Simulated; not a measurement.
Field gradients at the nuclei in SiO2

The cell is a Materials Project structure (computed, not necessarily an observed phase), its atoms then relaxed with r2SCAN in this cell.

Space group P3_221 (No. 154); a = 4.9166, c = 5.4316 Å, γ = 120.00°.

| site | Wyckoff | site symmetry | x | y | z |
| --- | --- | --- | --- | --- | --- |
| Si | 3a | .2. | 0.0000 | 0.4693 | 0.3333 |
| O | 6c | 1 | 0.1446 | 0.7316 | 0.5481 |

One atom of each set is listed.

Level of theory: DFT, r2SCAN, plane waves and PAW, scalar-relativistic, 500 eV cutoff, Γ-centred 6×6×5 k-points, Fermi–Dirac smearing 0.01 eV.

C_Q = eQV_zz/h, which is 24.18 MHz for Q = 1 b and V_zz = 10²¹ V/m²; η = (V_xx − V_yy)/V_zz.

¹⁷O: I = 5/2, Q = -25.58 mb. Quadrupole moments are those of Pyykkö's year-2017 table.

```json
{"site": "Si", "atoms": "3", "first shell": "4 O at 1.61–1.62 Å", "V_zz (10²¹ V/m²)": "0.77", "η": "0.53", "C_Q (MHz)": "–"}
{"site": "O", "atoms": "6", "first shell": "2 Si at 1.61–1.62 Å, angle 143°", "V_zz (10²¹ V/m²)": "9.10", "η": "0.20", "C_Q (MHz)": "-5.63"}
```

At O V_zz runs parallel to the line that joins its two neighbours (within 1°).

Si has no stable isotope with a ground-state quadrupole moment in the table, so no C_Q is given.

The relaxation (3 steps) took 84 s of wall time (84 s of CPU time) and 0.6 GiB at its peak, on 1 thread of Arm Neoverse V1 (aarch64; 28 cores open to the job, memory cap 3.0 GiB, no GPU), a shared host with a load of 0.9 a core.
